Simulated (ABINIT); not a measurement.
Mg3Sb2:

```xyz
5
Lattice="4.5820 0.0000 0.0000 -2.2910 3.9681 0.0000 0.0000 0.0000 7.2440" Properties=species:S:1:pos:R:3 pbc="T T T"
Sb    2.2910    1.3227    5.5417
Sb    0.0000    2.6454    1.7023
Mg    0.0000    0.0000    0.0000
Mg    2.2910    1.3227    2.6803
Mg    0.0000    2.6454    4.5637
```

Base run:

* Program: ABINIT 10.8.3 (patched build)
* Functional: PBEsol
* Potentials or basis: JTH PAW PBE v2.0
* Cutoff: 408 eV
* k mesh: 6 × 6 × 3
* Occupations: fermi-dirac, width 0.05 eV
* Spin: no spin polarisation

Its results: band gap on the k mesh 0.27 eV, indirect (least direct gap 1.11 eV); largest force 0.440 eV/Å.

The run is repeated on the same cell with these changes: k mesh from 6 × 6 × 3 to 4 × 4 × 2. What comes out?

Band gap on the k mesh 0.51 eV, indirect (least direct gap 1.10 eV); largest force 0.430 eV/Å.

Caveats: some runs use coarse meshes; the PAW data sets were made with another functional, which shifts forces and pressure a little; spin-orbit coupling is left out, which moves the levels of the heavy elements; an odd mesh through Γ misses points on the zone boundary, where band edges often lie (some runs).

Cost: of two timed runs behind this (PBEsol single point; inputs of 5 atoms), the shorter needed 36 s of wall time and the longer 63 s, on one thread of Arm Neoverse V2. Launch command: `abinit run.abi > log 2>&1`. The hosts were shared with other jobs, which can slow a run.
